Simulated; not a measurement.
# CoPd (R-3m): reference runs, part 2 of 2

## 3. Single point, PBEsol, collinear spin, ferromagnetic start (atoms moved at random, drawn with an rms of 0.05 Å)

Contents of input.yaml:

```yaml
crystal:
  lattice:
    - [1.3459330638, 0.7770748167, 4.2939193827]
    - [-1.3459330638, 0.7770748167, 4.2939193827]
    - [0.0, -1.5541496334, 4.2939193827]
  atoms:
    - { symbol: Pd, position: [0.482792, 0.498359, 0.515809] }
    - { symbol: Co, position: [-0.017522, 0.002953, 0.007425], spin: 2.0 }
hamiltonian:
  xc: pbesol
  pseudopotentials: { kind: paw }
magnetization:
  spin_polarized: true
kpoints:
  mp_grid: { grid: [11, 11, 11] }
scf:
  occupations: { method: fermi_dirac, width: 0.05 }
output:
  forces: true
  stress: true
  eigenvalues: true
  write_density: true
  write_potential: true
  elf: true
  volumetric_format: npy
```

Potentials or basis: built-in PAW.

The run is started by

```sh
> dft run input.yaml --threads 2 --pin off --max-ram 5632MiB --backend cpu --events-out ev --progress --plain --runs-dir out
```

Standard output:

```text
Warning: RAYON_NUM_THREADS=2 ignored (pool sized by the plan → 2); use --threads N
basis.fft_grid_basis auto: the FFT boxes are laid along the combinations [[1, -1, 0], [0, 1, 0], [0, -1, 1]] of the cell's own vectors, 2.692, 4.567 and 2.692 Å long. The dense box has 18×32×18 points. Along the cell's own vectors, as sized, it would have 32×32×32, 3.16 times as many. basis.fft_grid_basis: typed keeps the cell's own vectors: state it where this run's energies or levels are differenced outside the engine with another run's, or held beside a run that keeps those vectors. Those combinations have planes normal to reciprocal vector 3, as the cell's own vectors have. Each planar average written beside output.write_density, output.write_potential has a row for each plane of the box: 18. The volumetric files lie along those combinations, not along the cell's own vectors: a cube or XSF file states them, and fields.json those of NumPy files.
Engine: dft, x86_64-unknown-linux-gnu
Pseudopotentials: kind: paw
Pseudopotential: Pd, paw, valence charge 18, recommended cutoff 420 eV (normal), Pd.paw
Pseudopotential: Co, paw, valence charge 17, recommended cutoff 420 eV (normal), Co.paw
Functional definition: PBEsol
  exchange = pbesol_x
  correlation = pbesol_c
Crystal: 2 atoms, lattice volume = 26.946 Å³
Basis set: ecut = 420 eV, 537 PW (Γ), FFT grids on a1−a2, a2, −a2+a3, exchange–correlation on 36×64×36 points (8 copies of the dense FFT grid, shifted against one another)
Bands: 23, of which v1, the nominal top of the filled ones, is band 18 counted from 1 (17 counted from 0)
Symmetry: 1 space group operations
Space group: P1 (ITA 1), of the structure as read, at distance tolerance 3.0e-5 Å
Magnetic group: BNS 1.1 (UNI 1), of the structure as read, at distance tolerance 3.0e-5 Å
k-points: 666 of 1331 (time reversal used)
Non-local potential: Pd, projectors of the file, l = 0: 2, l = 1: 2, l = 2: 2, l = 3: 1
Non-local potential: Co, projectors of the file, l = 0: 3, l = 1: 2, l = 2: 3, l = 3: 1
PAW form: soft (Blöchl's): semilocal exchange-correlation on the pseudo side does not see the compensation charge
PAW frozen core: Pd, regenerated for the run's functional, and the local potential with it (the file was generated under x = pbe(κ = 0.804, μ = 0.2195149727645171), c = pbe(β = 0.06672455060314922))
PAW frozen core: Co, regenerated for the run's functional, and the local potential with it (the file was generated under x = pbe(κ = 0.804, μ = 0.2195149727645171), c = pbe(β = 0.06672455060314922))
PAW one-centre angular grid: Pd, 590 points (default); XC on 64 Gauss nodes
PAW one-centre angular grid: Co, 590 points (default); XC on 64 Gauss nodes
Initial density: superposition of atomic densities (chi_scale 0.1, normalization cell)
Starting moments: Σ|m| = 2 μB on 1 of 2 sites
Initial wavefunctions: pseudopotential atomic-orbital guess
Functional: x = pbesol(κ = 0.804, μ = 0.12345679012345678), c = pbesol(β = 0.046)
SCF iter   1: F=—  HF=-12001.139301 eV  |F-HF|=—  |Δ(HF+E_count)|=         —  Δρ=1.75e-1 (↑1.17e-1 ↓1.75e-1)  dr2=3.42e1  dr2_m=8.79e-1  M=1.324 μB ∫|m|=1.377 μB  β_m=0.30  ethr=3.10e-3  ⟨swp⟩=5.6  Hψ=120141  notcnv=0
Mixer restart at iter 1: flushing history
preconditioner: auto → none  [metal: Δε(μ)=0.001 eV  Ē_g=8.787 eV  σ=0.050 eV  W_gap=0.01  n_scr=8 (ndim 8)  ℏωp=31.2 eV  f_vac=0.000  D(μ)=3.13/eV (n_scr^D=36)  sad-step TF]
SCF iter   2: F=—  HF=-11999.923954 eV  |F-HF|=—  |Δ(HF+E_count)|=    1.22e0  Δρ=6.65e-2 (↑3.57e-2 ↓6.65e-2)  dr2=4.89e0  dr2_m=1.01e-1  M=1.987 μB ∫|m|=2.073 μB  β_m=0.35  ethr=3.10e-3  ⟨swp⟩=2.9  Hψ=67808  notcnv=0  defer=282
SCF iter   3: F=—  HF=-11999.461861 eV  |F-HF|=—  |Δ(HF+E_count)|=   4.62e-1  Δρ=5.01e-2 (↑4.07e-2 ↓5.01e-2)  dr2=5.36e-1  dr2_m=3.35e-1  M=2.184 μB ∫|m|=2.318 μB  β_m=0.39  ethr=3.10e-3  ⟨swp⟩=2.9  Hψ=60905  notcnv=0  defer=296
SCF iter   4: F=—  HF=-11999.472878 eV  |F-HF|=—  |Δ(HF+E_count)|=   1.10e-2  Δρ=5.36e-2 (↑1.68e-2 ↓5.36e-2)  dr2=6.44e-1  dr2_m=2.03e-1  M=2.205 μB ∫|m|=2.362 μB  β_m=0.36  ethr=1.53e-3  ⟨swp⟩=2.8  Hψ=58825  notcnv=0  defer=426
SCF iter   5: F=—  HF=-11999.371994 eV  |F-HF|=—  |Δ(HF+E_count)|=   1.01e-1  Δρ=1.80e-2 (↑1.38e-2 ↓1.80e-2)  dr2=1.57e-2  dr2_m=5.99e-2  M=2.194 μB ∫|m|=2.360 μB  β_m=0.60  ethr=1.53e-3  ⟨swp⟩=2.2  Hψ=44346  notcnv=0  defer=435
SCF iter   6: F=—  HF=-11999.377543 eV  |F-HF|=—  |Δ(HF+E_count)|=   5.55e-3  Δρ=8.89e-3 (↑2.70e-3 ↓8.89e-3)  dr2=1.76e-2  dr2_m=7.64e-3  M=2.188 μB ∫|m|=2.386 μB  β_m=0.57  ethr=4.50e-5  ⟨swp⟩=2.2  Hψ=62276  notcnv=0  defer=435
SCF iter   7: F=—  HF=-11999.381555 eV  |F-HF|=—  |Δ(HF+E_count)|=   4.01e-3  Δρ=6.28e-3 (↑1.99e-3 ↓6.28e-3)  dr2=1.65e-2  dr2_m=1.98e-3  M=2.186 μB ∫|m|=2.382 μB  β_m=0.78  ethr=4.50e-5  ⟨swp⟩=1.3  Hψ=31147  notcnv=0  defer=432
SCF iter   8: F=—  HF=-11999.385561 eV  |F-HF|=—  |Δ(HF+E_count)|=         —  Δρ=1.12e-3 (↑1.12e-3 ↓8.53e-4)  dr2=4.95e-4  dr2_m=1.70e-4  M=2.185 μB ∫|m|=2.389 μB  β_m=0.78  ethr=4.50e-5  ⟨swp⟩=2.1  Hψ=42494  notcnv=0  defer=432
Mixer restart at iter 8: flushing history
SCF iter   9: F=—  HF=-11999.385894 eV  |F-HF|=—  |Δ(HF+E_count)|=   3.33e-4  Δρ=2.17e-3 (↑1.11e-3 ↓2.17e-3)  dr2=2.80e-3  dr2_m=8.47e-5  M=2.187 μB ∫|m|=2.392 μB  β_m=0.78  ethr=1.41e-6  ⟨swp⟩=2.0  Hψ=61647  notcnv=0  defer=432
SCF iter  10: F=—  HF=-11999.385551 eV  |F-HF|=—  |Δ(HF+E_count)|=   3.43e-4  Δρ=1.13e-3 (↑5.90e-4 ↓1.13e-3)  dr2=7.56e-4  dr2_m=2.49e-5  M=2.185 μB ∫|m|=2.390 μB  β_m=0.59  ethr=1.41e-6  ⟨swp⟩=2.0  Hψ=59805  notcnv=0  defer=432
SCF iter  11: F=—  HF=-11999.385501 eV  |F-HF|=—  |Δ(HF+E_count)|=   5.05e-5  Δρ=1.84e-4 (↑1.78e-4 ↓1.84e-4)  dr2=3.62e-5  dr2_m=2.43e-6  M=2.185 μB ∫|m|=2.391 μB  β_m=0.55  ethr=1.41e-6  ⟨swp⟩=1.8  Hψ=44491  notcnv=0  defer=432
SCF iter  12: F=—  HF=-11999.385495 eV  |F-HF|=—  |Δ(HF+E_count)|=   5.76e-6  Δρ=7.02e-5 (↑5.71e-5 ↓7.02e-5)  dr2=3.48e-6  dr2_m=4.48e-7  M=2.185 μB ∫|m|=2.391 μB  β_m=0.61  ethr=1.04e-7  ⟨swp⟩=2.4  Hψ=41348  notcnv=0  defer=432
SCF iter  13: F=—  HF=-11999.385495 eV  |F-HF|=—  |Δ(HF+E_count)|=   2.15e-7  Δρ=2.98e-5 (↑1.95e-5 ↓2.98e-5)  dr2=4.17e-7  dr2_m=3.85e-8  M=2.185 μB ∫|m|=2.391 μB  β_m=0.66  ethr=9.93e-9  ⟨swp⟩=2.3  Hψ=41800  notcnv=0  defer=432
SCF iter  14: F=—  HF=-11999.385495 eV  |F-HF|=—  |Δ(HF+E_count)|=   1.83e-9  Δρ=6.34e-6 (↑2.99e-6 ↓6.34e-6)  dr2=2.46e-8  dr2_m=1.65e-9  M=2.185 μB ∫|m|=2.391 μB  β_m=0.53  ethr=1.19e-9  ⟨swp⟩=2.1  Hψ=38323  notcnv=0  defer=432
SCF iter  15: F=-11999.385495 eV  HF=-11999.385495 eV  |F-HF|=4.02e-9  |Δ(HF+E_count)|=   3.80e-9  Δρ=3.58e-6 (↑9.76e-7 ↓3.58e-6)  dr2=4.95e-9  dr2_m=8.29e-10  M=2.185 μB ∫|m|=2.391 μB  ethr=7.04e-11  ⟨swp⟩=6.8  Hψ=171386  notcnv=0
SCF 1 converged in 15 iterations: F = -11999.385495 eV  dr2 = 4.95e-9
SCF converged after 15 iterations
Magnetization: 2.1854 μB (18.5927 up, 16.4073 down)
Absolute magnetization: 2.3914 μB (∫|ρ↑−ρ↓|, with the PAW one-centre terms)
Spin contamination: 0.0621 ħ² per cell (⟨S²⟩ above its minimum at these occupations)
Per-site moments (μB) at R_I (Å): [(0.3004331493501892, 1.0840644945657425), (1.9786042872252694, 1.0840644945657425)]
Free energy (F): -11999.385495 eV
Harris-Foulkes:  -11999.385495 eV  (|F-HF|=4.02e-9)
Internal energy: -11999.368945 eV  (E = F + TS)
E sigma→0 (E₀):  -11999.377220 eV
Entropy (-TS):   -0.016549 eV (-8.275 meV/atom)
Fermi energy:    18.336151 eV
--- Per-component energies (eV) ---
  E_band       = -419.930189
  E_kinetic    = 962.557566
  E_local      = -4758.920192  (includes V_loc(G=0)·N_el)
  E_nonlocal   = 677.067608
  E_hartree    = 1965.016848
  E_xc         = -323.893246
  E_vxc        = -413.624002  (∫ρ·V_xc dr)
  E_paw        = -5167.852198  (= ΣΔE_a)
  E_vpaw       = -817.046208  (= ΣTr[D̂ρ^β])
  E_aug_tail   = 0.000258  (compensation charges beyond the density's cutoff)
  E_ewald      = -5353.836532
  E_core_change = 0.490943  (= ΣΔE_core)
  E_smearing   = -0.016549  (= −TS)
  E_closure    = 0.000000  (closes the sum)
  Σ components = -11999.385495   (vs F -11999.385495, Δ=0.00e0)
--- Forces (eV/Å), atoms counted from 1 ---
  atom   1  Pd    -0.01077560     0.02655418    -0.11794924
  atom   2  Co     0.01077553    -0.02655405     0.11793926
  max |Σ_I F_I| component: 9.99e-6 eV/Å
--- Stress (GPa, compression-positive) ---
      -10.493816      -0.007183       0.017390
       -0.007186     -10.521417      -0.021223
        0.017391      -0.021233      -9.089346
  P = ⅓ Tr σ = -10.0349 GPa (-100.349 kbar)
--- Band table (eV; the first three rows and the last of 1332) ---
  k-point 0 ↑: bands = ["-77.5910", "-66.3261", "-41.0727", "-40.8849", "-40.8849", "-32.1354", "-31.8188", "-31.8186", "10.2261", "12.7390", "14.9357", "14.9359", "15.4718", "15.4724", "15.5190", "16.5551", "16.5563", "17.5279", "17.5295", "18.5921", "24.5995", "35.2906", "37.3290"]
  k-point 1 ↑: bands = ["-77.5900", "-66.3222", "-41.0715", "-40.8930", "-40.8869", "-32.1315", "-31.8506", "-31.8266", "10.4959", "12.9291", "14.8149", "15.0910", "15.3439", "15.5436", "15.5815", "16.4643", "16.5897", "16.6987", "17.4687", "19.6728", "24.6932", "35.1831", "36.6021"]
  k-point 2 ↑: bands = ["-77.5874", "-66.3118", "-41.0684", "-40.9148", "-40.8923", "-32.1210", "-31.9361", "-31.8474", "11.2533", "13.3941", "14.5700", "14.9439", "15.4491", "15.7017", "15.7870", "15.8644", "16.3496", "16.7211", "17.3077", "21.1901", "25.0903", "32.4648", "35.8065"]
  k-point 665 ↓: bands = ["-75.2456", "-66.0174", "-38.7349", "-38.7330", "-38.6499", "-31.9688", "-31.7771", "-31.6722", "13.0447", "13.6603", "15.2864", "15.7226", "16.3909", "16.5363", "17.3962", "18.1921", "18.3692", "19.2186", "20.3744", "22.2748", "25.2094", "29.2260", "31.5975"]
```

v_z.tsv:

```text
# z_ang	v_es[eV]	v_tot_up[eV]	v_tot_dn[eV]
# format = dft-planar-average/11
# xc	pbesol
# density_cutoff_ev	1680
# datasets	Pd=:simpson_from_first_knot:soft:shift=-946360	Co=:simpson_from_first_knot:soft:shift=-648408
# lattice	1.345933064	0.777074817	4.293919383
# lattice	-1.345933064	0.777074817	4.293919383
# lattice	0.000000000	-1.554149633	4.293919383
# sites	2
# site	46	-0.020952140	-0.039216635	6.427825559
# site	27	-0.027557979	-0.022860764	-0.030675760
0.000000	9.211027e0	-3.862497e0	-3.737278e0
0.253696	9.360880e0	-3.661082e0	-3.531484e0
0.507391	9.637492e0	-3.291254e0	-3.145693e0
0.761087	9.810718e0	-3.043097e0	-2.881636e0
1.014783	9.878199e0	-2.955314e0	-2.795772e0
1.268478	9.898607e0	-2.961043e0	-2.838634e0
[... 10 lines left out ...]
4.059131	9.344449e0	-3.676540e0	-3.524688e0
4.312826	9.273864e0	-3.788286e0	-3.653986e0
```

Wall time 68 s (2 threads of AMD EPYC 7R13 (Zen 3), shared host); peak memory 1 GiB.

Results:

```yaml
Free_energy: -11999.3855 eV
Pressure: -10.0 GPa
Largest_force: 0.121 eV/Å
Band_gap_on_the_k_mesh: none (metal or under the smearing width)
Net_moment: 2.19 μB per cell
Absolute_moment: 2.39 μB per cell
Site_moments: Pd +0.30; Co +1.98 μB
```

Forces on the atoms (eV/Å):
```
Pd  -0.011  0.027 -0.118
Co   0.011 -0.027  0.118
```

Caveat: the PAW data sets come from PBE, with cores solved anew for the run's functional, which leaves a small shift of forces and pressure.
